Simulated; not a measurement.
Crystal: TiAs.

```
CELL_PARAMETERS angstrom
3.68019 0.00000 0.00000
-1.84009 3.18714 0.00000
0.00000 0.00000 6.02367
ATOMIC_POSITIONS crystal
As 0.33333 0.66667 0.25000
As 0.66667 0.33333 0.75000
Ti 0.00000 0.00000 0.00000
Ti 0.00000 0.00000 0.50000
```

The cell is a database's computed one.

- Program: an electronic-structure code
- Task: single point
- Functional: PBE
- Potentials or basis: built-in PAW
- Cutoff: 420 eV (not typed: the program's choice for these potentials)
- k mesh: 8 × 8 × 5
- Occupations: fermi-dirac, width 0.05 eV
- Spin: no spin polarisation

On this cell: pressure 1.1 GPa; largest force under 0.003 eV/Å; band gap on the k mesh none (metal or under the smearing width).

The same run follows on a disturbed copy (atoms moved at random, drawn with an rms of 0.05 Å):

```
CELL_PARAMETERS angstrom
3.68019 0.00000 0.00000
-1.84009 3.18714 0.00000
0.00000 0.00000 6.02367
ATOMIC_POSITIONS crystal
As 0.34565 0.66954 0.24646
As 0.68048 0.34792 0.75320
Ti 0.99126 0.99308 0.99752
Ti 0.00378 0.00674 0.48263
```

Question: What does the disturbed cell give?

Answer: The energy (extrapolated to zero smearing) moves by +20.6 meV/atom; pressure 1.7 GPa; largest force 0.985 eV/Å; band gap on the k mesh none (metal or under the smearing width).

Forces in eV/Å, atoms in the order of the input:
```
As  -0.439 -0.052 -0.178
As  -0.192 -0.402 -0.651
Ti   0.417  0.474 -0.133
Ti   0.214 -0.020  0.962
```

Stress tensor (GPa, compression positive):
```
0.62 0.49 0.06
0.49 1.74 0.15
0.06 0.15 2.76
```

Of two timed runs behind this (PBE single point; inputs of 4 atoms), the shorter took 3.8 s of wall time and the longer 21 s, on one thread of Intel Xeon at 2.3 GHz. Launch command: `dft run input.yaml --threads 1 --pin off --max-ram 3584MiB --backend cpu --events-out ev --progress --plain --runs-dir out`. The hosts were shared with other jobs. The program was a development build.
